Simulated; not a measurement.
# Mn3Si (Fm-3m): further runs

The runs below take Mn3Si through single point, with PBE.

All numbers are computed with an electronic-structure code; they aren't measurements. Logs are shortened: lines on timing, memory, paths and dates and some standing lists are left out, and cuts for length are marked.

### 1 The crystal as given

It takes space group Fm-3m (No. 225, cubic). Conventional cell: a = 5.722 Å, b = 5.722 Å, c = 5.722 Å, α = 90.00°, β = 90.00°, γ = 90.00°. Around Mn (site symmetry -43m) lie 4 Mn at 2.48 Å and 4 Si at 2.48 Å. Mn (site symmetry m-3m) has 8 Mn at 2.48 Å as nearest neighbours. Si (site symmetry m-3m) is surrounded by 8 Mn at 2.48 Å.

### 2 Single point, PBE

input.yaml

```yaml
crystal:
  lattice:
    - [0.0, 2.861, 2.861]
    - [2.861, 0.0, 2.861]
    - [2.861, 2.861, 0.0]
  atoms:
    - { symbol: Mn, position: [0.75, 0.75, 0.75] }
    - { symbol: Mn, position: [0.25, 0.25, 0.25] }
    - { symbol: Mn, position: [0.5, 0.5, 0.5] }
    - { symbol: Si, position: [0.0, 0.0, 0.0] }
hamiltonian:
  xc: pbe
  pseudopotentials: { kind: paw }
kpoints:
  mp_grid: { grid: [8, 8, 8] }
scf:
  occupations: { method: fermi_dirac, width: 0.05 }
output:
  forces: true
  stress: true
  eigenvalues: true
```

Potentials or basis: built-in PAW.

Command:

```sh
$ dft run input.yaml --threads 2 --pin off --max-ram 5632MiB --backend cpu --events-out ev --progress --plain --runs-dir out
```

What it wrote:

```text
Warning: RAYON_NUM_THREADS=2 ignored (pool sized by the plan → 2); use --threads N
Engine: dft, aarch64-unknown-linux-gnu
Pseudopotentials: kind: paw
Pseudopotential: Mn, paw, valence charge 15, recommended cutoff 420 eV (normal), Mn.paw
Pseudopotential: Si, paw, valence charge 4, recommended cutoff 420 eV (normal), Si.paw
Functional definition: PBE
  parameter kappa = 0.804
  parameter beta = 0.06672455060314922
  exchange = pbe_x(kappa = kappa, mu = beta*pi^2/3)
  correlation = pbe_c(beta = beta)
Crystal: 4 atoms, lattice volume = 46.836 Å³
Basis set: ecut = 420 eV, 941 PW (Γ), exchange–correlation on 60×60×60 points (8 copies of the dense FFT grid, shifted against one another)
Bands: 30, of which v1, the nominal top of the filled ones, is band 25 counted from 1 (24 counted from 0)
Symmetry: 48 space group operations
Space group: Fm-3m (ITA 225), of the structure as read, at distance tolerance 3.6e-5 Å
k-points: 29 of 512
Non-local potential: Mn, projectors of the file, l = 0: 3, l = 1: 2, l = 2: 3, l = 3: 1
Non-local potential: Si, projectors of the file, l = 0: 2, l = 1: 2, l = 2: 2
PAW form: soft (Blöchl's): semilocal exchange-correlation on the pseudo side does not see the compensation charge
PAW one-centre angular grid: Mn, 590 points (default); XC on 64 Gauss nodes
PAW one-centre angular grid: Si, 110 points (default); XC on 64 Gauss nodes
Initial density: superposition of atomic densities (neutral atoms: chi_scale 0, normalization atom), corrected by the library's trained network
Initial wavefunctions: pseudopotential atomic-orbital guess
Functional: x = pbe(κ = 0.804, μ = 0.2195149727645171), c = pbe(β = 0.06672455060314922)
SCF iter   1: F=—  HF=-12333.010165 eV  |F-HF|=—  |Δ(HF+E_count)|=         —  Δρ=2.88e-2  dr2=4.01e-1  ethr=1.77e-3  ⟨swp⟩=5.7  Hψ=3283  notcnv=0
preconditioner: auto → Kerker (q_TF=auto, 2.749 Å⁻¹)  [metal: Δε(μ)=0.007 eV  Ē_g=3.967 eV  σ=0.050 eV  W_gap=0.03  n_scr=14 (ndim 8)  ℏωp=27.1 eV  f_vac=0.000  D(μ)=6.28/eV (n_scr^D=112)]
SCF iter   2: F=—  HF=-12333.000255 eV  |F-HF|=—  |Δ(HF+E_count)|=   9.91e-3  Δρ=1.33e-2  dr2=9.13e-2  ethr=8.19e-4  ⟨swp⟩=1.9  Hψ=1187  notcnv=0
SCF iter   3: F=—  HF=-12332.997684 eV  |F-HF|=—  |Δ(HF+E_count)|=   2.57e-3  Δρ=8.80e-4  dr2=2.20e-4  ethr=1.86e-4  ⟨swp⟩=2.0  Hψ=976  notcnv=0
SCF iter   4: F=—  HF=-12332.997651 eV  |F-HF|=—  |Δ(HF+E_count)|=   3.32e-5  Δρ=4.23e-4  dr2=3.12e-5  ethr=4.49e-7  ⟨swp⟩=2.0  Hψ=1590  notcnv=0
SCF iter   5: F=—  HF=-12332.997669 eV  |F-HF|=—  |Δ(HF+E_count)|=   1.77e-5  Δρ=4.82e-5  dr2=3.18e-7  ethr=6.37e-8  ⟨swp⟩=2.0  Hψ=1497  notcnv=0
SCF iter   6: F=—  HF=-12332.997669 eV  |F-HF|=—  |Δ(HF+E_count)|=   6.62e-8  Δρ=2.18e-5  dr2=1.74e-7  ethr=2.04e-10  ⟨swp⟩=5.7  Hψ=3727  notcnv=0
SCF iter   7: F=-12332.997669 eV  HF=-12332.997669 eV  |F-HF|=3.92e-8  |Δ(HF+E_count)|=   2.39e-9  Δρ=9.16e-6  dr2=4.67e-8  ethr=2.04e-10  ⟨swp⟩=3.9  Hψ=2443  notcnv=0
SCF 1 converged in 7 iterations: F = -12332.997669 eV  dr2 = 4.67e-8
SCF converged after 7 iterations
Free energy (F): -12332.997669 eV
Harris-Foulkes:  -12332.997669 eV  (|F-HF|=3.92e-8)
Internal energy: -12332.938804 eV  (E = F + TS)
E sigma→0 (E₀):  -12332.968236 eV
Entropy (-TS):   -0.058865 eV (-14.716 meV/atom)
Fermi energy:    17.270664 eV
--- Per-component energies (eV) ---
  E_band       = -565.429461
  E_kinetic    = 966.569446
  E_local      = -5732.781303  (includes V_loc(G=0)·N_el)
  E_nonlocal   = 737.994057
  E_hartree    = 2421.310349
  E_xc         = -401.471081
  E_vxc        = -490.538178  (∫ρ·V_xc dr)
  E_paw        = -4406.292818  (= ΣΔE_a)
  E_vpaw       = -889.295642  (= ΣTr[D̂ρ^β])
  E_aug_tail   = -0.000021  (compensation charges beyond the density's cutoff)
  E_ewald      = -5918.267432
  E_smearing   = -0.058865  (= −TS)
  E_closure    = -0.000000  (closes the sum)
  Σ components = -12332.997669   (vs F -12332.997669, Δ=0.00e0)
--- Forces (eV/Å), atoms counted from 1 ---
  atom   1  Mn     0.00000000     0.00000000     0.00000000
  atom   2  Mn    -0.00000000    -0.00000000     0.00000000
  atom   3  Mn     0.00000000    -0.00000000    -0.00000000
  atom   4  Si    -0.00000000    -0.00000000    -0.00000000
  max |Σ_I F_I| component: 2.31e-17 eV/Å
--- Stress (GPa, compression-positive) ---
      -17.453161      -0.000000       0.000000
        0.000000     -17.453161       0.000000
       -0.000000       0.000000     -17.453161
  P = ⅓ Tr σ = -17.4532 GPa (-174.532 kbar)
--- Band table (eV; the first three rows and the last of 29) ---
  k-point 0: bands = ["-62.3000", "-61.7362", "-61.7195", "-31.0786", "-31.0786", "-31.0786", "-30.5522", "-30.5522", "-30.5522", "-30.4348", "-30.4348", "-30.4348", "6.1740", "13.4076", "13.4076", "13.4076", "13.6843", "13.6843", "15.1560", "15.1560", "15.1560", "17.5639", "17.5639", "17.5639", "17.7306", "17.7306", "18.2600", "18.2600", "20.7735", "21.7158"]
  k-point 1: bands = ["-62.2990", "-61.7362", "-61.7205", "-31.0814", "-31.0814", "-31.0796", "-30.5471", "-30.5471", "-30.5411", "-30.4458", "-30.4371", "-30.4371", "6.3795", "13.1510", "13.2462", "13.2462", "14.0108", "14.0108", "15.0686", "15.1326", "15.1326", "17.2836", "17.3865", "17.3865", "17.7052", "17.7052", "18.2547", "18.2547", "20.6755", "21.6780"]
  k-point 2: bands = ["-62.2965", "-61.7360", "-61.7233", "-31.0880", "-31.0880", "-31.0804", "-30.5342", "-30.5342", "-30.5155", "-30.4730", "-30.4436", "-30.4436", "6.9612", "12.4293", "13.1484", "13.1484", "14.5217", "14.5217", "14.8137", "15.1148", "15.1148", "16.9297", "16.9851", "16.9851", "17.6674", "17.6674", "18.1471", "18.1471", "19.7441", "21.3322"]
  k-point 28: bands = ["-62.2906", "-61.7326", "-61.7326", "-31.1220", "-31.0826", "-31.0826", "-30.5679", "-30.4894", "-30.4735", "-30.4735", "-30.4575", "-30.4575", "8.7952", "12.0608", "12.0608", "13.1742", "14.1757", "15.0913", "15.0913", "15.1943", "15.9691", "15.9691", "16.3929", "16.9221", "17.1382", "17.3308", "17.6276", "17.6276", "18.5395", "18.5804"]
```

It took 2.2 s on 2 threads of Arm Neoverse N1, shared host; peak memory 0.34 GiB.

What came out:

```
Free energy            : -12332.9977 eV
Pressure               : -17.5 GPa
Band gap on the k mesh : none (metal or under the smearing width)
```

Spin polarisation is off, so any magnetic state and its effect on volume and gap are missing.

### 3 Single point, PBE, collinear spin, ferromagnetic start

input.yaml

```yaml
crystal:
  lattice:
    - [0.0, 2.861, 2.861]
    - [2.861, 0.0, 2.861]
    - [2.861, 2.861, 0.0]
  atoms:
    - { symbol: Mn, position: [0.75, 0.75, 0.75], spin: 4.0 }
    - { symbol: Mn, position: [0.25, 0.25, 0.25], spin: 4.0 }
    - { symbol: Mn, position: [0.5, 0.5, 0.5], spin: 4.0 }
    - { symbol: Si, position: [0.0, 0.0, 0.0] }
hamiltonian:
  xc: pbe
  pseudopotentials: { kind: paw }
magnetization:
  spin_polarized: true
kpoints:
  mp_grid: { grid: [8, 8, 8] }
scf:
  occupations: { method: fermi_dirac, width: 0.05 }
output:
  forces: true
  stress: true
  eigenvalues: true
```

Potentials or basis: built-in PAW.

Command:

```sh
$ dft run input.yaml --threads 2 --pin off --max-ram 5632MiB --backend cpu --events-out ev --progress --plain --runs-dir out
```

Wall time 11 s (2 threads of Arm Neoverse N1, shared host); peak memory 0.42 GiB.

It converged, with:

```
Free energy            : -12333.5733 eV
Pressure               : -8.1 GPa
Band gap on the k mesh : none (metal or under the smearing width)
Net moment             : 1.01 μB per cell
Absolute moment        : 4.57 μB per cell
Site moments           : Mn -0.84, +2.59; Si +0.04 μB
```

Levels at points of the mesh, in eV from the Fermi level:
Spin up:
```tsv
k point	band 22	band 23	band 24	band 25	band 26	band 27	band 28	band 29
(0.00, 0.00, 0.00)	-0.15	-0.15	0.78	0.78	0.78	1.26	1.26	3.39
(0.00, 0.00, -0.50)	-0.51	-0.46	-0.46	-0.30	-0.30	0.55	0.55	0.81
(0.00, -0.50, -0.50)	-1.64	-1.06	-0.15	-0.15	0.15	0.82	0.87	0.87
```
Spin down:
```csv
k point,band 22,band 23,band 24,band 25,band 26,band 27
"(0.00, 0.00, 0.00)",0.01,0.01,0.01,0.77,0.77,1.91
"(0.00, 0.00, -0.50)",-1.22,-1.20,-1.20,0.93,0.93,1.46
"(0.00, -0.50, -0.50)",-0.86,-0.86,-0.23,0.61,0.72,0.90
```

Caveat: the starting moments weren't kept.

### 4 Single point, PBE, collinear spin, antiferromagnetic start

input.yaml: that of step 3 with these lines changed.

```diff
@@ -7,3 +7,3 @@
     - { symbol: Mn, position: [0.75, 0.75, 0.75], spin: 4.0 }
-    - { symbol: Mn, position: [0.25, 0.25, 0.25], spin: 4.0 }
+    - { symbol: Mn, position: [0.25, 0.25, 0.25], spin: -4.0 }
     - { symbol: Mn, position: [0.5, 0.5, 0.5], spin: 4.0 }
```

Command:

```sh
$ dft run input.yaml --threads 2 --pin off --max-ram 5632MiB --backend cpu --events-out ev --progress --plain --runs-dir out
```

Wall time 19 s (2 threads of Arm Neoverse N1, shared host); peak memory 0.43 GiB.

Results (log left out):

- Free energy: -12333.5733 eV
- Pressure: -8.1 GPa
- Band gap on the k mesh: none (metal or under the smearing width)
- Net moment: 1.01 μB per cell
- Absolute moment: 4.57 μB per cell
- Site moments: Mn -0.84, +2.59; Si +0.04 μB

Levels at points of the mesh, in eV from the Fermi level:
Spin up:
| k point | band 23 | band 24 | band 25 | band 26 | band 27 | band 28 |
| --- | --- | --- | --- | --- | --- | --- |
| (0.00, 0.00, 0.00) | -0.15 | 0.78 | 0.78 | 0.78 | 1.26 | 1.26 |
| (0.00, 0.00, -0.50) | -0.46 | -0.46 | -0.30 | -0.30 | 0.55 | 0.55 |
| (0.00, -0.50, -0.50) | -1.06 | -0.15 | -0.15 | 0.15 | 0.82 | 0.87 |
Spin down:
```csv
k point,band 21,band 22,band 23,band 24,band 25,band 26,band 27,band 28
"(0.00, 0.00, 0.00)",-1.39,0.01,0.01,0.01,0.77,0.77,1.91,1.91
"(0.00, 0.00, -0.50)",-1.95,-1.22,-1.20,-1.20,0.93,0.93,1.46,1.72
"(0.00, -0.50, -0.50)",-1.99,-0.86,-0.86,-0.23,0.61,0.72,0.90,1.19
```

Caveat: the starting moments weren't kept.

### 5 Single point, PBE, collinear spin, ferrimagnetic start

input.yaml: that of step 4 with these lines changed.

```diff
@@ -7,3 +7,3 @@
     - { symbol: Mn, position: [0.75, 0.75, 0.75], spin: 4.0 }
-    - { symbol: Mn, position: [0.25, 0.25, 0.25], spin: -4.0 }
+    - { symbol: Mn, position: [0.25, 0.25, 0.25], spin: -2.0 }
     - { symbol: Mn, position: [0.5, 0.5, 0.5], spin: 4.0 }
```

Command:

```sh
$ dft run input.yaml --threads 2 --pin off --max-ram 5632MiB --backend cpu --events-out ev --progress --plain --runs-dir out
```

It took 18 s on 2 threads of Arm Neoverse N1, shared host; peak memory 0.44 GiB.

Results (log left out):

* Free energy: -12333.5733 eV
* Pressure: -8.1 GPa
* Band gap on the k mesh: none (metal or under the smearing width)
* Net moment: 1.01 μB per cell
* Absolute moment: 4.57 μB per cell
* Site moments: Mn -0.84, +2.59; Si +0.04 μB

Levels at points of the mesh, in eV from the Fermi level:
Spin up:
| k point | band 22 | band 23 | band 24 | band 25 | band 26 | band 27 | band 28 | band 29 |
| --- | --- | --- | --- | --- | --- | --- | --- | --- |
| (0.00, 0.00, 0.00) | -0.15 | -0.15 | 0.78 | 0.78 | 0.78 | 1.26 | 1.26 | 3.39 |
| (0.00, 0.00, -0.50) | -0.51 | -0.46 | -0.46 | -0.30 | -0.30 | 0.55 | 0.55 | 0.81 |
| (0.00, -0.50, -0.50) | -1.64 | -1.06 | -0.15 | -0.15 | 0.15 | 0.82 | 0.87 | 0.87 |
Spin down:
```
             k point  band 21  band 22  band 23  band 24  band 25  band 26  band 27  band 28
  (0.00, 0.00, 0.00)    -1.39     0.01     0.01     0.01     0.77     0.77     1.91     1.91
 (0.00, 0.00, -0.50)    -1.95    -1.22    -1.20    -1.20     0.93     0.93     1.46     1.72
(0.00, -0.50, -0.50)    -1.99    -0.86    -0.86    -0.23     0.61     0.72     0.90     1.19
```

Caveat: the starting moments weren't kept.

### 6 Overview

| spin | gap on the mesh (eV) | pressure (GPa) | moment (μB) |
| --- | --- | --- | --- |
| off | none | -17.5 | - |
| collinear, ferromagnetic start | none | -8.1 | 1.01 |
| collinear, antiferromagnetic start | none | -8.1 | 1.01 |
| collinear, ferrimagnetic start | none | -8.1 | 1.01 |

Alike in all rows: task single point; level PBE; potentials or basis built-in PAW; cell as given; k mesh 8 × 8 × 8; cutoff (eV) 420; smearing fermi-dirac 0.05 eV.

Every run on the cell as given and a fine mesh finds a metal.

Caveats: the starting moments weren't kept (some runs).

Absolute energies hang on the potentials; compare differences alone.
